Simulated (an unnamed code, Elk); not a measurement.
MoP: a sweep of one setting

```
Mo P
1.0
     3.22300    0.00000    0.00000
    -1.61150    2.79120    0.00000
     0.00000    0.00000    3.19100
Mo P
1 1
Direct
  0.00000 0.00000 0.00000
  0.33333 0.66667 0.50000
```

Atoms are numbered in the order listed.

The cell is COD entry 1539074, as deposited and not checked against the literature; nothing was relaxed.

Spin polarisation is left out, and whether a magnetic state lies lower isn't shown here.

Sphere radii of the base run: Mo 2.30, P 1.95 bohr.

Level of theory: Elk 11.2.3 with local patches, DFT, PBE, all-electron APW+lo, Dirac cores, scalar-relativistic bands.

Sampling and basis: a Γ-centred 12×12×10 k mesh, Fermi–Dirac smearing of 0.0272 eV, R·Kmax = 8 on the mean sphere radius, lmax = 10, no spin polarisation; Elk's stock basis has no local orbital for empty d or f shells, so empty levels can lie too high; the unnamed code's LAPW agrees with Elk's plain run of this crystal in finding no gap (where the two part, Elk's levels and gaps are left out). One setting is then changed at a time.

| smearing | free energy less the base's (meV/atom) | Mo1 1s below the Fermi level (eV) | charge in the sphere of Mo1 (e) | loops | basis size at Γ |
| --- | --- | --- | --- | --- | --- |
| Fermi–Dirac 0.0272 eV (base) | 0.0 | 19810.25 | 39.699 | 18 | 198 |
| Gaussian 0.0272 eV | 0.4 | 19810.26 | 39.699 | 18 | 198 |
| Fermi–Dirac 0.272 eV | -49.9 | 19810.27 | 39.698 | 18 | 198 |

Wall-clock times with 2 atoms in the input: unnamed code, 47 s on one thread of Intel Xeon Platinum 8488C (Sapphire Rapids). Each time covers all that its run computed. Some hosts were shared with other jobs. The unnamed code was a development build.
